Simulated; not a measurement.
Input and command of a calculation (plane waves; scalar-relativistic PAW potentials unless the input names others):

```yaml
crystal:
  lattice:
    - [-2.5133692696, 2.5133692696, 3.6893906705]
    - [2.5133692696, -2.5133692696, 3.6893906705]
    - [2.5133692696, 2.5133692696, -3.6893906705]
  atoms:
    - { symbol: Si, position: [0.0, 0.0, 0.0] }
    - { symbol: Si, position: [0.75, 0.25, 0.5] }
    - { symbol: O, position: [0.9147905215, 0.625, 0.7897905215] }
    - { symbol: O, position: [0.375, 0.1647905215, 0.2897905215] }
    - { symbol: O, position: [0.8352094785, 0.125, 0.2102094785] }
    - { symbol: O, position: [0.875, 0.0852094785, 0.7102094785] }
basis:
  ecutwfc: 420
kpoints:
  mp_grid: { grid: [6, 6, 6] }
hamiltonian:
  xc: pbe
scf:
  occupations: { method: gaussian, width: 0.05 }
  mixing_beta: 400
  max_iter: 60
output:
  forces: true
  eigenvalues: true
  stress: true
```

```bash
dft run input.yaml --threads 2 --pin off --max-ram 5120MiB --backend cpu --events-out ev --progress --plain --runs-dir out
```

Problem. What is wrong with this input?

Solution. The program refuses it, because of a keyword of another program (scf.mixing_beta: not typed → 400). Without that key it is accepted.

Abridged log:
```
Error: YAML parse error: error: line 21 column 3: unknown field `mixing_beta`, expected one of max_iter, algorithm, n_extra_bands, self_checks, convergence, lower_state_search, omitted_lower_state_checks, lower_solution_reach, mixing, occupations, eigensolver, initial_density, exx
  --> <input>:21:3
   |
19 | scf:
20 |   occupations: { method: gaussian, width: 0.05 }
21 |   mixing_beta: 400
   |   ^ unknown field `mixing_beta`, expected one of max_iter, algorithm, n_extra_bands, self_checks, convergence, lower_state_search, omitted_lower_state_checks, lower_solution_reach, mixing, occupations, eigensolver, initial_density, exx
22 |   max_iter: 60
23 | output:
   |
```